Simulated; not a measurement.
Write the native input for the program that does the following.

```yaml
Task: single point
Functional: PBE0
Potentials_or_basis: built-in PAW
Cutoff: "420 eV (not typed: the program's choice for these potentials)"
k_mesh: 4 × 4 × 4
Occupations: fermi-dirac, width 0.05 eV
Spin: spin-orbit coupling, no magnetisation
```

The system is HgS.

```
Hg S
1.0
     0.00000    2.92585    2.92585
     2.92585    0.00000    2.92585
     2.92585    2.92585    0.00000
Hg S
1 1
Direct
  0.00000 0.00000 0.00000
  0.75000 0.75000 0.75000
```

Measurements of this composition are mostly on another form, of space group No. 152.

One way to write it, as run:

input.yaml

```yaml
crystal:
  lattice:
    - [0.0, 2.92585, 2.92585]
    - [2.92585, 0.0, 2.92585]
    - [2.92585, 2.92585, 0.0]
  atoms:
    - { symbol: Hg, position: [0.0, 0.0, 0.0] }
    - { symbol: S, position: [0.75, 0.75, 0.75] }
hamiltonian:
  xc: pbe0
  pseudopotentials: { kind: paw_fr }
magnetization:
  noncollinear: true
  spin_orbit: true
kpoints:
  mp_grid: { grid: [4, 4, 4] }
scf:
  occupations: { method: fermi_dirac, width: 0.05 }
output:
  forces: true
  stress: true
  eigenvalues: true
```

Potentials or basis: built-in PAW.

The run is started by

```sh
$ dft run input.yaml --threads 2 --pin off --max-ram 5632MiB --backend cpu --events-out ev --progress --plain --runs-dir out
```

It gave:

```json
{
  "Pressure": "1.7 GPa",
  "Band gap on the k mesh": "1.07 eV, direct"
}
```

Caveat: the k mesh is coarse (spacing up to 0.46 Å⁻¹), so the values aren't converged, least of all with exact exchange; the PAW data sets come from PBE, with cores solved anew for the run's functional, which leaves a small shift of forces and pressure; the thresholds are loose for stress.

Wall time 110 s on 2 threads of Intel(R) Xeon(R) Processor @ 2.50GHz (Skylake/Cascade Lake), on a shared host, peak memory 1 GiB.
